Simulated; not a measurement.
A plane-wave DFT run (scalar-relativistic PAW potentials unless the input names others): input and command.

```yaml
crystal:
  lattice:
    - [2.85091064, 0.0, 0.0]
    - [-1.42545532, 2.4689610381, 0.0]
    - [0.0, 0.0, 5.5472980208]
  atoms:
    - { symbol: Xx, position: [0.3333333333, 0.6666666667, 0.25], spin: 1.0 }
    - { symbol: Ti, position: [0.6666666667, 0.3333333333, 0.75], spin: 1.0 }
    - { symbol: O, position: [0.0, 0.0, 0.0] }
    - { symbol: O, position: [0.0, 0.0, 0.5] }
basis:
  ecutwfc: 500
kpoints:
  mp_grid: { grid: [18, 18, 8] }
hamiltonian:
  xc: r2scan
scf:
  occupations: { method: gaussian, width: 0.1 }
  max_iter: 60
output:
  forces: true
  eigenvalues: true
  stress: true
magnetization:
  spin_polarized: true
```

```bash
dft run input.yaml --threads 1 --pin off --max-ram 2560MiB --backend cpu --events-out ev --progress --plain --runs-dir out
```

Will this input run?

The program refuses it, because of an unknown element (crystal.atoms[0].symbol: "Ti" → "Xx"). With the sound run's settings it is accepted.

Abridged log:
```
Error: YAML parse error: error: line 7 column 17: `Xx` is not an element symbol (H … Og, case-exact)
 --> <input>:7:17
  |
5 |     - [0.0, 0.0, 5.5472980208]
6 |   atoms:
7 |     - { symbol: Xx, position: [0.3333333333, 0.6666666667, 0.25], spin: 1.0 }
  |                 ^ `Xx` is not an element symbol (H … Og, case-exact)
8 |     - { symbol: Ti, position: [0.6666666667, 0.3333333333, 0.75], spin: 1.0 }
9 |     - { symbol: O, position: [0.0, 0.0, 0.0] }
  |
```